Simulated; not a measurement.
# Debugging a calculation of MnPt$_{3}$

Someone meant to compute MnPt$_{3}$ with r2SCAN, plane waves and PAW and wrote this input.

```yaml
crystal:
  lattice:
    - [3.897, 0.0, 0.0]
    - [0.0, 3.897, 0.0]
    - [0.0, 0.0, 3.897]
  atoms:
    - { symbol: Mn, position: [0.0, 0.0, 0.0], spin: 4.44 }
    - { symbol: Pt, position: [0.0, 0.5, 0.5], spin: 0.21 }
    - { symbol: Pt, position: [0.5, 0.0, 0.5], spin: 0.21 }
    - { symbol: Pt, position: [0.5, 0.5, 0.0], spin: 0.21 }
basis:
  ecutwfc: 500
kpoints:
  mp_grid: { grid: [12, 12, 12] }
hamiltonian:
  xc: r2scan
scf:
  occupations: { method: fixed }
output:
  forces: true
  stress: true
  eigenvalues: true
  populations: true
magnetization:
  spin_polarized: true
```

Command:

```bash
dft run input.yaml --threads 1 --pin off --max-ram 2560MiB --backend cpu --events-out ev --progress --plain --runs-dir out
```

Output, shortened:

```text
Error: inconsistent input (scf.occupations.method, magnetization): a σ = 0 step fill (method: fixed, or a smearing width below the step floor) cannot realise an odd electron count (69) without a locked total moment — the per-k integer fill puts the same N_el/2 bands in each spin channel …
```

Task: What is the cause?
A. Plain mixing at a large step in a long cell
B. Starting moments without spin polarisation
C. Fixed occupations on a metal
D. A cutoff far under the potentials' need
E. A Hubbard U on a shell that the atom lacks

Result: C. Without a lock, fixed occupations put as many bands into one spin channel as into the other, which a net moment or an odd electron count rules out, and in a metal no fixed count holds at every k-point. The cure is a smearing.

The change to the input (which also takes the starting moments of the reference run):

```diff
 crystal:
   atoms:
-    - { symbol: Mn, position: [0.0, 0.0, 0.0], spin: 4.44 }
-    - { symbol: Pt, position: [0.0, 0.5, 0.5], spin: 0.21 }
-    - { symbol: Pt, position: [0.5, 0.0, 0.5], spin: 0.21 }
-    - { symbol: Pt, position: [0.5, 0.5, 0.0], spin: 0.21 }
+    - { symbol: Mn, position: [0.0, 0.0, 0.0], spin: 4.45 }
+    - { symbol: Pt, position: [0.0, 0.5, 0.5], spin: 0.27 }
+    - { symbol: Pt, position: [0.5, 0.0, 0.5], spin: 0.27 }
+    - { symbol: Pt, position: [0.5, 0.5, 0.0], spin: 0.27 }
 scf:
-  occupations: { method: fixed }
+  occupations: { method: gaussian, width: 0.1 }
```

Result of the mended run: site moments (μB) Mn +4.04, Pt +0.19 (×3), no gap.

Time of the mended run: 39 s on 1 thread of AMD EPYC 9R45 96-Core Processor (Zen 5) (shared host), peak memory 0.82 GiB.